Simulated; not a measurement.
ScPt3, DFT, PBEsol, all-electron PAW with datasets made for the crystal, scalar-relativistic, run on 1 thread of Arm Neoverse V1 on a shared host.

The cell is COD entry 1523300, as deposited and not checked against the literature; nothing was relaxed. The listed cell was then made from it by scaling, straining or moving an atom.

Command: `dft run input.yaml --threads 1 --pin off --max-ram 4096MiB --backend cpu --events-out ev --progress --plain --runs-dir out`

```yaml
crystal:
  lattice:
    - [3.9801861936, 0.0, 0.0]
    - [0.0, 3.9801861936, 0.0]
    - [0.0, 0.0, 3.9801861936]
  atoms:
    - { symbol: Sc, position: [0.0, 0.0, 0.0] }
    - { symbol: Pt, position: [0.0, 0.5, 0.5] }
    - { symbol: Pt, position: [0.5, 0.0, 0.5] }
    - { symbol: Pt, position: [0.5, 0.5, 0.0] }
kpoints:
  mp_grid: { grid: [9, 9, 9] }
scf:
  occupations: { method: fermi_dirac, width: 0.03 }
hamiltonian:
  xc: pbesol
  pseudopotentials: { kind: all_electron, datasets: crystal }
output:
  forces: true
  stress: true
  eigenvalues: true
  efg: { contact_densities: true }
```

(1) How large is the problem that the program sets up?

(2) About how long does it take, and how much memory does it use?

(3) And the same cell and mesh by PAW with the default files, asked for forces, stress, eigenvalues, efg, write_density, write_potential, elf, on the same hardware?

Answers

(1) 35 irreducible k-points, 619 plane waves at Γ, 41 bands.

(2) 23 s of wall time for 11 SCF iterations, with a peak of 0.74 GiB. Times on shared machines scatter by tens of per cent.

(3) 8.8 s, peak memory 0.44 GiB.
